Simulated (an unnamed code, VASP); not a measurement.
# One calculation of TiB, two programs

File POSCAR:

```
TiB
1.0
    0.0000000000      2.4762986467      2.4762986467
    2.4762986467      0.0000000000      2.4762986467
    2.4762986467      2.4762986467      0.0000000000
Ti B
1 1
Direct
    0.7500000000      0.7500000000      0.7500000000
    0.0000000000      0.0000000000      0.0000000000
```

Contents of INCAR.step1:

```
PREC = Accurate ; ENCUT = 520
ISMEAR = 0 ; SIGMA = 0.05
LREAL = False ; LASPH = True
NELM = 80 ; NBANDS = 14
GGA = PE ; ALGO = Normal
EDIFF = 1E-4 ; LWAVE = True
LCHARG = False
```

Contents of INCAR.step2:

```
PREC = Accurate ; ENCUT = 520
EDIFF = 1E-6 ; ISMEAR = 0
SIGMA = 0.05 ; LREAL = False
LASPH = True ; NELM = 80
ALGO = Normal ; ISIF = 2
LWAVE = False ; LCHARG = False
METAGGA = R2SCAN ; LMIXTAU = True
NBANDS = 14 ; ISTART = 1
```

KPOINTS

```
Automatic mesh
0
Gamma
  10 10 10
```

Input for the unnamed code:

```yaml
crystal:
  lattice:
    - [0.0, 2.4762986467, 2.4762986467]
    - [2.4762986467, 0.0, 2.4762986467]
    - [2.4762986467, 2.4762986467, 0.0]
  atoms:
    - { symbol: Ti, position: [0.75, 0.75, 0.75] }
    - { symbol: B, position: [0.0, 0.0, 0.0] }
basis:
  ecutwfc: 500
  ecutrho_ratio: 4
kpoints:
  mp_grid: { grid: [10, 10, 10] }
hamiltonian:
  xc: r2scan
scf:
  occupations: { method: gaussian, width: 0.05 }
output:
  forces: true
  stress: true
  eigenvalues: true
```

Alike in both runs: task single point; functional r2SCAN; k mesh 10 × 10 × 10; occupations gaussian, width 0.05 eV; no spin polarisation.

|  | VASP | unnamed code |
| --- | --- | --- |
| version | VASP 6.6.1 | unnamed code |
| potentials or method | VASP PAW PBE potentials, release 64 (Ti_sv, B) | scalar-relativistic, plane waves, PAW |
| plane-wave cutoff (eV) | 520 | 500 |
| valence electrons in the cell | 15 | 15 |

The unnamed code gave:

| Quantity | Value |
| --- | --- |
| gap on the k mesh at the Fermi level (eV) | none |
| pressure (GPa) | 0.1 |

**Question.** Which values does VASP return?

**Answer.** gap on the k mesh at the Fermi level (eV): none; pressure (GPa): 0.3.

A gap of «none» marks a metal or a gap that the smearing closes.

Caveats: the PAW data sets were made with another functional, which shifts forces and pressure a little (VASP).

Time and hardware:

- unnamed code: 1.4 s of wall time on 4 threads of an Arm Neoverse V1, started by `dft run input.yaml --threads 4 --pin off --max-ram 8192MiB --backend cpu --events-out ev --progress --plain --runs-dir out`.

Each run was timed once on a shared host, so it is rough. A time includes anything else that the run computed. The unnamed code was a development build. These times show the scale of the cost.
